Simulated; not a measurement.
Input and command of a plane-wave DFT calculation:

```yaml
crystal:
  lattice:
    - [3.522, 0.0, 0.0]
    - [0.0, 3.522, 0.0]
    - [0.0, 0.0, 3.522]
  atoms:
    - { symbol: Li, position: [0.4096541591, 0.4096541591, 0.3722316865] }
    - { symbol: Pb, position: [0.0, 0.0, 0.0] }
basis:
  ecutwfc: 420
kpoints:
  mp_grid: { grid: [14, 14, 14] }
hamiltonian:
  xc: pbesol
scf:
  occupations: { method: gaussian, width: 0.15 }
output:
  forces: true
  stress: true
  eigenvalues: true
```

```bash
dft run input.yaml --threads 1 --pin off --max-ram 2560MiB --backend cpu --events-out ev --progress --plain --runs-dir out
```

Processor: Arm Neoverse V2, 1 thread, on a host shared with other jobs.

**Question.** Estimate time, memory and problem size.

**Answer.** About 32 s on 1 thread of Arm Neoverse V2, on a shared host, peak memory 0.73 GiB. It solves 13 bands at 744 k points (the mesh reduced by symmetry) with about 847 plane waves, in 7 SCF iterations.
